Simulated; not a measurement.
# TiRu, one cell by several methods

```yaml
crystal:
  lattice:
    - [3.06700, 0.03067, 0.03067]
    - [0.03067, 3.06700, 0.03067]
    - [0.03067, 0.03067, 3.06700]
  atoms:
    - { symbol: Ti, position: [0.50000, 0.50000, 0.50000] }
    - { symbol: Ru, position: [0.00000, 0.00000, 0.00000] }
```

Atom numbers follow the list: Ti1, Ru2.

The cell comes from COD entry 1527977, which wasn't checked; take it as a given geometry. The listed cell was then made from it by scaling, straining or moving an atom.

Methods: DFT, PBEsol, PAW with the program's default frozen-core files, scalar-relativistic; DFT, PBEsol, all-electron PAW with datasets made for the crystal, scalar-relativistic; DFT, PBEsol, all-electron LAPW, scalar-relativistic.

For PAW: a Γ-centred 12×12×12 k mesh, Fermi–Dirac smearing of 0.05 eV, cutoff 420 eV, no spin polarisation; the PAW files were made with PBE, and the program remakes their frozen cores for this functional. The crystal-made all-electron datasets (AE datasets) take a cutoff of 320 eV at this cell. LAPW targets a basis error of 0.5 meV/atom. The runs share mesh, smearing and spin set-up. Plane-wave (PAW) pressures include the program's estimate of the Pulay term.

Stress and pressure are positive in compression.

The change that made this cell: equal xy, yz and zx engineering shear strains of +2 %.

Spin–orbit coupling is left out, which moves gradients at and beside heavy atoms by some per cent and at worst by a factor of two.

In a metal, gradients converge slowly with the k mesh: the values move by tens of per cent from one mesh to another, at times in sign, so only the comparison on one mesh counts.

```tsv
quantity	PAW	AE datasets	LAPW
pressure (GPa)	-4.41	-4.44	-4.45
stress yz (GPa)	-1.64	-1.64	-1.63
stress xz (GPa)	-1.64	-1.64	-1.63
stress xy (GPa)	-1.64	-1.64	-1.63
field gradient Vzz at Ru2 (10²¹ V/m²)	-1.40	-1.41	–
```

Timing: 3 timed runs behind this (inputs of 2 atoms) needed 8 to 68 s of wall time each, on one thread of Arm Neoverse V2. Launch command: `dft run input.yaml --threads 1 --pin off --max-ram 3072MiB --backend cpu --events-out ev --progress --plain --runs-dir out`. The hosts were shared with other jobs. The program was a development build.
